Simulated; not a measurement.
VO2:

```
V O
1.0
     6.01500   -1.84650    0.00000
     6.01500    1.84650    0.00000
    -1.78036    0.00000    6.16820
V O
4 8
Cartesian
  -0.0673 0.0000 4.3177
  10.3170 0.0000 1.8505
  1.8563 0.0000 1.6963
  8.3934 0.0000 4.4719
  2.0356 0.0000 3.8675
  8.2141 0.0000 2.3007
  0.0729 0.0000 2.4981
  10.1767 0.0000 3.6701
  1.6321 0.0000 0.0555
  8.6176 0.0000 6.1127
  3.8243 0.0000 1.6716
  6.4254 0.0000 4.4966
```

- Program: an electronic-structure code
- Task: relaxation of cell and atoms
- Functional: PBE
- Potentials or basis: built-in PAW
- Cutoff: 420 eV (not typed: the program's choice for these potentials)
- k mesh: 8 × 8 × 5
- Occupations: fermi-dirac, width 0.05 eV
- Spin: collinear spin, ferromagnetic start
- Starting moments: [2.0, 2.0, 2.0, 2.0, 0.0, 0.0, 0.0, 0.0, 0.0, 0.0, 0.0, 0.0] μB

At the start: volume 11.42 Å³/atom.

Where does the relaxation end?

It ends after 11 steps and the volume is 11.43 Å³/atom (+0.1 %); space group C2/m (No. 12, to 0.05 Å); moment 4.00 μB per cell.

The path:
```
step  energy change (eV)  largest force (eV/Å)  volume (Å³)
   1              0.0000                3.1227       137.02
   2             -0.6644                1.7275       138.42
   3             -1.0070                0.3518       138.48
   4             -1.0641                0.0740       136.82
   5             -1.0633                0.0848       137.26
   6             -1.0653                0.1027       136.99
   7             -1.0661                0.0236       137.09
   8             -1.0661                0.0081       137.10
   9             -1.0672                0.0083       137.10
  10             -1.0672                0.0033       137.11
  11             -1.0672                0.0033       137.11
```

Final structure:
```yaml
crystal:
  lattice:
    - [6.00014, -1.85717, -0.04733]
    - [6.00014, 1.85717, -0.04733]
    - [-1.82450, 0.00000, 6.16653]
  atoms:
    - { symbol: V, position: [0.10020, 0.10020, 0.70353] }
    - { symbol: V, position: [0.89980, 0.89980, 0.29647] }
    - { symbol: V, position: [0.19656, 0.19656, 0.27970] }
    - { symbol: V, position: [0.80344, 0.80344, 0.72030] }
    - { symbol: O, position: [0.26700, 0.26700, 0.65757] }
    - { symbol: O, position: [0.73300, 0.73300, 0.34243] }
    - { symbol: O, position: [0.05875, 0.05875, 0.36746] }
    - { symbol: O, position: [0.94125, 0.94125, 0.63254] }
    - { symbol: O, position: [0.13724, 0.13724, 0.00634] }
    - { symbol: O, position: [0.86276, 0.86276, 0.99366] }
    - { symbol: O, position: [0.36489, 0.36489, 0.29581] }
    - { symbol: O, position: [0.63511, 0.63511, 0.70419] }
```

Caveat: the plane-wave basis is chosen anew once the cell has moved, so the energies of steps on either side of that aren't comparable; the pressure holds a Pulay correction of +0.7 GPa for the finite cutoff.

Time and hardware: the PBE cell relaxation behind this (12 atoms in its input) took 10 min of wall time on 4 threads of Intel Xeon at 2.7 GHz, with a peak memory of 1.5 GiB. Command: `dft run input.yaml --threads 4 --pin off --max-ram 11264MiB --backend cpu --events-out ev --progress --plain --runs-dir out`. The host was shared, so the time is rough. The program was a development build.
